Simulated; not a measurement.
The system is NiS2 (Vaesite).

```xyz
12
Lattice="5.6873 0.0000 0.0000 0.0000 5.6873 0.0000 0.0000 0.0000 5.6873" Properties=species:S:1:pos:R:3 pbc="T T T"
Ni    0.0000    2.8436    2.8436
Ni    2.8436    2.8436    0.0000
Ni    2.8436    0.0000    2.8436
Ni    0.0000    0.0000    0.0000
S     2.2493    0.5943    5.0930
S     0.5943    5.0930    2.2493
S     5.0930    2.2493    0.5943
S     3.4380    3.4380    3.4380
S     3.4380    5.0930    0.5943
S     5.0930    0.5943    3.4380
S     0.5943    3.4380    5.0930
S     2.2493    2.2493    2.2493
```

Base run:

```yaml
Program: an electronic-structure code
Functional: PBE
Potentials_or_basis: built-in PAW
Cutoff: "420 eV (not typed: the program's choice for these potentials)"
k_mesh: 4 × 4 × 4
Occupations: fermi-dirac, width 0.05 eV
Spin: collinear spin, ferromagnetic start
Starting_moments: "[1.25, 1.25, 1.25, 1.25, 0.0, 0.0, 0.0, 0.0, 0.0, 0.0, 0.0, 0.0] μB"
Fixed_moment: 5 μB
```

Its results: pressure -0.9 GPa; site moments Ni +0.88; S +0.11 μB; largest force 0.439 eV/Å.

Problem. The run is repeated on the same cell with these changes: fixed moment from 5 μB to 3 μB; moments at the start from [1.25, 1.25, 1.25, 1.25, 0.0, 0.0, 0.0,  to [0.75, 0.75, 0.75, 0.75, 0.0, 0.0, 0.0, . What comes out?

Solution. Pressure -2.0 GPa; site moments Ni +0.55; S +0.06 μB; largest force 0.369 eV/Å.

Caveats: the total moment is fixed, so each spin has its own Fermi level; the thresholds are loose for stress.

Of two timed runs behind this (PBE single point; inputs of 12 atoms), the shorter needed 7.3 s of wall time and the longer 7.9 s, on 4 threads of Arm Neoverse V1. Launch command: `dft run input.yaml --threads 4 --pin off --max-ram 11264MiB --backend cpu --events-out ev --progress --plain --runs-dir out`. The hosts were shared with other jobs. The program was a development build.
